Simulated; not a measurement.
Runs of the program on LaSi3Ir. Symmetry: I4mm, No. 107, tetragonal system. The conventional cell has a = 4.278 Å, b = 4.278 Å, c = 9.830 Å, α = 90.00°, β = 90.00°, γ = 90.00°. Ir (site symmetry 4mm) is surrounded by 5 Si at 2.38 to 2.40 Å. Around La (site symmetry 4mm) lie 12 Si at 3.15 to 3.34 Å and 5 Ir at 3.39 Å. Around Si (site symmetry 4mm) lie 1 Ir at 2.40 Å and 4 Si at 2.60 Å. Si (site symmetry 2mm) is surrounded by 2 Ir at 2.38 Å and 2 Si at 2.60 Å.

```tsv
level	gap on the mesh (eV)	pressure (GPa)	relaxed volume (Å³/atom)
PBE+D3(BJ)	none	0.0	17.67
PBE+D4	none	0.0	(a)
PBE	none	0.0	18.28
PBEsol	none	0.0	17.75
```

Alike in all rows: task relaxation of cell and atoms; potentials or basis built-in PAW; no spin polarisation; cell relaxed; k mesh 7 × 7 × 7; cutoff (eV) 420; smearing fermi-dirac 0.05 eV.

Question: Estimate the missing entries.

Answer: (a) 17.68.

Caveats: the plane-wave basis is chosen anew once the cell has moved, so the energies of steps on either side of that aren't comparable; pairwise dispersion overbinds metals, which lowers pressure and volume (some runs); the PAW data sets come from PBE, with cores solved anew for the run's functional, which leaves a small shift of forces and pressure (some runs).

A k mesh can miss the band edges, and the runs leave out spin-orbit coupling on Ir, La.

A gap of «none» marks a metal or a gap under the smearing width.

Wall time of the runs with 5 atoms in the input: PBE cell relaxation, 64 s; PBE+D3(BJ) cell relaxation, 66 s; PBE+D4 cell relaxation, 68 s; PBEsol cell relaxation, 74 s. They ran on 2 threads of Arm Neoverse N1. The times give a sense of scale, and aren't a controlled comparison. The hosts were shared with other jobs. The program was a development build.
